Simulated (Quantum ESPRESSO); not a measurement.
Write the native input for Quantum ESPRESSO 7.5 that does the following.

| Quantity | Value |
| --- | --- |
| Task | single point |
| Functional | PBEsol |
| Potentials or basis | GBRV 1.5 PBEsol |
| Cutoff | 612 eV |
| Density cutoff | 4898 eV |
| k mesh | 8 × 8 × 8 |
| Occupations | fermi-dirac, width 0.05 eV |
| Spin | collinear spin, ferromagnetic start |
| Starting moments | [0.0, 0.0, 1.0] μB |
| Mixing beta | 0.3 |
| Most SCF iterations | 120 |
| SCF threshold | 6e-10 Ry |

Crystal: NiI2.

```
CELL_PARAMETERS angstrom
1.94600 1.12352 6.54467
-1.94600 1.12352 6.54467
0.00000 -2.24705 6.54467
ATOMIC_POSITIONS crystal
I 0.75000 0.75000 0.75000
I 0.25000 0.25000 0.25000
Ni 0.00000 0.00000 0.00000
```

One way to write it, as run:

pw.in

```
&CONTROL
  calculation = 'scf'
  prefix = 'pwscf'
  outdir = './tmp'
  pseudo_dir = './pseudo'
  tprnfor = .true.
  tstress = .true.
  disk_io = 'low'
/
&SYSTEM
  ibrav = 0
  celldm(1) = 8
  nat = 3
  ntyp = 2
  ecutwfc = 45
  ecutrho = 360
  nbnd = 27
  occupations = 'smearing'
  smearing = 'fd'
  degauss = 0.00367493
  nspin = 2
  starting_magnetization(1) = 0
  starting_magnetization(2) = 0.0556
/
&ELECTRONS
  conv_thr = 6d-10
  electron_maxstep = 120
  mixing_beta = 0.3
/
ATOMIC_SPECIES
I    126.9045 i_pbesol_v1.uspp.F.UPF
Ni    58.6934 ni_pbesol_v1.4.uspp.F.UPF
CELL_PARAMETERS alat
  0.4596758798152   0.2653939929411   1.5459534471288
 -0.4596758798152   0.2653939929411   1.5459534471288
  0.0000000000000  -0.5307879859059   1.5459534471288
ATOMIC_POSITIONS crystal
I      0.7500000000    0.7500000000    0.7500000000
I      0.2500000000    0.2500000000    0.2500000000
Ni     0.0000000000    0.0000000000    0.0000000000
K_POINTS automatic
8 8 8 0 0 0
```

pp_density.in

```
&INPUTPP
  prefix = 'pwscf'
  outdir = './tmp'
  filplot = 'density.dat'
  plot_num = 0
/
&PLOT
  nfile = 1
  filepp(1) = 'density.dat'
  iflag = 3
  output_format = 6
  fileout = 'density.cube'
/
```

pp_potential.in

```
&INPUTPP
  prefix = 'pwscf'
  outdir = './tmp'
  filplot = 'potential.dat'
  plot_num = 11
/
&PLOT
  nfile = 1
  filepp(1) = 'potential.dat'
  iflag = 3
  output_format = 6
  fileout = 'potential.cube'
/
```

pp_spin.in

```
&INPUTPP
  prefix = 'pwscf'
  outdir = './tmp'
  filplot = 'spin.dat'
  plot_num = 6
/
&PLOT
  nfile = 1
  filepp(1) = 'spin.dat'
  iflag = 3
  output_format = 6
  fileout = 'spin.cube'
/
```

Potentials or basis: GBRV 1.5 PBEsol.

Launch:

```console
$ OMP_NUM_THREADS=1 mpirun -n 2 pw.x -nk 2 -in pw.in > pw.out
$ OMP_NUM_THREADS=1 mpirun -n 1 pp.x -in pp_density.in > pp_density.out
$ OMP_NUM_THREADS=1 mpirun -n 1 pp.x -in pp_potential.in > pp_potential.out
$ OMP_NUM_THREADS=1 mpirun -n 1 pp.x -in pp_spin.in > pp_spin.out
```

It gave:

- Pressure: -3.6 GPa
- Largest force: 1.021 eV/Å
- Band gap on the k mesh: none (metal or under the smearing width)
- Net moment: 1.89 μB per cell
- Absolute moment: 1.96 μB per cell
- Site moments: I +0.22; Ni +1.23 μB
- Valence electrons inside the program's atomic spheres: I 4.22; Ni 16.92

Caveat: semilocal functionals often make such compounds metallic where correlation or magnetic order opens a gap, which also shifts bond lengths; forces of over 1 eV/Å show positions far from the minimum, so gaps and moduli don't describe the material at rest.

It took 11 min on 2 MPI ranks on Arm Neoverse V1, with other jobs on the host, peak memory 0.64 GiB a rank.
